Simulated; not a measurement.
## NaBiF6, space group R-3: a scan of one input key, step by step

With the program through its Python package.

Interactive session:
```pycon
>>> import warnings
>>> import dft
>>> warnings.simplefilter("ignore", dft.DeckWarning)
>>> system = (
...     dft.Lattice.from_parameters(5.468, 5.468, 15.16, alpha=90, beta=90, gamma=120)
...     .space_group(148)
...     .atom("Na", [1 / 3, 2 / 3, 1 / 6])
...     .atom("Bi", [0.0, 0.0, 0.0])
...     .atom("F", [0.93167, 0.27933, 0.25333])
...     .primitive()
... )
>>> calc = (
...     system.calculation()
...     .functional("pbe")
...     .kpoints(4, 4, 4)
...     .occupations("fixed")
...     .band_table()
... )
>>> typed = calc.input()
>>> rows = []
>>> for value in [2, 6, 12]:
...     edited = typed.set(dft.key.scf.n_extra_bands, value)
...     report = dft.Session.from_dict(edited).plan().execute().report
...     rows.append((value, report["free_energy_ev"], report["n_iterations"], len(report["eigenvalues_ev"][0]) if "eigenvalues_ev" in report else 0))
...

>>> lines = [",".join(["extra bands", "F eV", "iterations", "bands listed"])] + [",".join(f"{v:.4f}" if isinstance(v, float) else str(v) for v in row) for row in rows]
>>> print("\n".join(lines))
extra bands,F eV,iterations,bands listed
2,-18733.5167,7,35
6,-18733.5167,6,39
12,-18733.5167,6,45
>>> with open("edit.csv", "w") as handle:
...     handle.write("\n".join(lines) + "\n")
...
99
```

Notes:
- Total energies depend on the potentials; only differences at equal settings carry meaning. 
- Spin-orbit coupling, which matters for elements this heavy, is left out.
- The structure is a deposited one; some such entries were measured under pressure or heat, so a shift against it needn't be the functional's error alone.
- Wall time of the script: 6.5 s on 1 thread of Intel(R) Xeon(R) 6975P-C (Granite Rapids), on a shared host, peak memory 0.46 GiB.

(Lines on the test bed's own set-up are left out of the output.)
